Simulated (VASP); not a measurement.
Runs of VASP 6.6.1 on SiC (Moissanite 3C). Symmetry: F-43m, No. 216, cubic system. Conventional cell: a = 4.358 Å, b = 4.358 Å, c = 4.358 Å, α = 90.00°, β = 90.00°, γ = 90.00°. Si (site symmetry -43m) is surrounded by 4 C at 1.89 Å. C (site symmetry -43m) is surrounded by 4 Si at 1.89 Å. 

```tsv
level	screening parameter	exchange at q = 0	share of exact exchange	gap on the mesh (eV)	pressure (GPa)
HSE06	0.2 1/A	-	-	2.25	(a)
HSE03	-	-	-	2.03	-1.5
PBE0	-	truncated	-	(c)	-2.0
r2SCAN-EpsX	-	truncated	0.1429	(b)	-2.4
```

Alike in all rows: task band structure; potentials or basis VASP PAW PBE potentials, release 64 (Si, C); no spin polarisation; cell as given; k mesh 8 × 8 × 8; cutoff (eV) 520; smearing gaussian 0.02 eV.

Problem. Fill in the values left out.

Solution. (a) -1.8; (b) 2.55; (c) 2.95.

Caveats: the PAW data sets were made with another functional, which shifts forces and pressure a little.

Wall times with 2 atoms in the input: PBE0 band structure, 4.7 min; r2SCAN-EpsX band structure, 5.1 min; HSE06 band structure, 5.6 min; HSE03 band structure, 5.7 min. They ran on 4 MPI ranks of AMD EPYC 9R45 (Zen 5). This isn't a like-for-like benchmark. The hosts were shared, so the times are rough.
